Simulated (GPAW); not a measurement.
## Cu2O (Cuprite) in GPAW: the effect of volume scale

The system is Cu2O (Cuprite).

```
Cu O
1.0
     4.17304    0.00000    0.00000
     0.00000    4.17304    0.00000
     0.00000    0.00000    4.17304
Cu O
4 2
Direct
  0.75000 0.25000 0.75000
  0.75000 0.75000 0.25000
  0.25000 0.75000 0.75000
  0.25000 0.25000 0.25000
  0.50000 0.50000 0.50000
  0.00000 0.00000 0.00000
```

Alike in all runs:

* Program: GPAW 26.7.0
* Task: dielectric tensor
* Functional: PBE
* Potentials or basis: GPAW PAW data sets (gpaw-data 1.2.1)
* Cutoff: 550 eV
* Basis: pw
* k mesh: 5 × 5 × 5
* Occupations: fermi-dirac, width 0.001 eV
* Spin: no spin polarisation

```tsv
volume scale	gap on the mesh (eV)	dielectric constant (mean)
0.94	0.69	9.89
0.96	?	?
0.98	0.59	9.12
```

Problem. What does the run with volume scale 0.96 give?

Solution. gap on the mesh 0.63 eV; dielectric constant 9.47 mean.

Caveats: the gap is small at this level, which inflates the dielectric constant; the long-wavelength limit can be off by several per cent where d states take part; an odd mesh through Γ misses points on the zone boundary, where band edges often lie.

Timing: 3 timed runs behind this (inputs of 6 atoms) took 4.4 to 4.5 min of wall time each, on one thread of Arm Neoverse V1. The hosts were shared, so the times are rough.
